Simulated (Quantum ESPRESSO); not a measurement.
Set up this calculation in Quantum ESPRESSO 7.5, as the native input.

```
Task                : single point
Functional          : PBE
Potentials or basis : SSSP 1.3 efficiency PBE
Cutoff              : 748 eV
Density cutoff      : 5987 eV
k mesh              : 9 × 9 × 7
Occupations         : fermi-dirac, width 0.05 eV
Spin                : no spin polarisation
Mixing beta         : 0.5
Most SCF iterations : 120
SCF threshold       : 4e-10 Ry
```

NbIr:

```
Ir Nb
1.0
     2.85035    0.00000    0.00000
     0.00000    2.85035    0.00000
     0.00000    0.00000    3.86100
Ir Nb
1 1
Direct
  0.00211 0.99702 0.99892
  0.50037 0.51114 0.49203
```

The cell isn't the ideal one: atoms moved at random, drawn with an rms of 0.05 Å.

These files were run (other wordings do the same):

pw.in

```
&CONTROL
  calculation = 'scf'
  prefix = 'pwscf'
  outdir = './tmp'
  pseudo_dir = './pseudo'
  tprnfor = .true.
  tstress = .true.
  disk_io = 'nowf'
/
&SYSTEM
  ibrav = 0
  nat = 2
  ntyp = 2
  ecutwfc = 55
  ecutrho = 440
  nbnd = 21
  occupations = 'smearing'
  smearing = 'fd'
  degauss = 0.00367493
/
&ELECTRONS
  conv_thr = 4d-10
  electron_maxstep = 120
  mixing_beta = 0.5
/
ATOMIC_SPECIES
Ir   192.2170 Ir_pbe_v1.2.uspp.F.UPF
Nb    92.9064 Nb.pbe-spn-kjpaw_psl.0.3.0.UPF
CELL_PARAMETERS angstrom
   2.8503474350    0.0000000000    0.0000000000
   0.0000000000    2.8503474350    0.0000000000
   0.0000000000    0.0000000000    3.8610000000
ATOMIC_POSITIONS crystal
Ir     0.0021120000   -0.0029840000   -0.0010830000
Nb     0.5003660000    0.5111450000    0.4920300000
K_POINTS automatic
9 9 7 0 0 0
```

Potentials or basis: SSSP 1.3 efficiency PBE.

Command:

```console
$ OMP_NUM_THREADS=1 pw.x -in pw.in > pw.out
```

It gave:

| Quantity | Value |
| --- | --- |
| Pressure | 6.1 GPa |
| Largest force | 0.341 eV/Å |
| Band gap on the k mesh | none (metal or under the smearing width) |

Run time: 63 s on 1 thread of Intel(R) Xeon(R) 6975P-C (Granite Rapids), with other jobs on the host, peak memory 0.31 GiB.
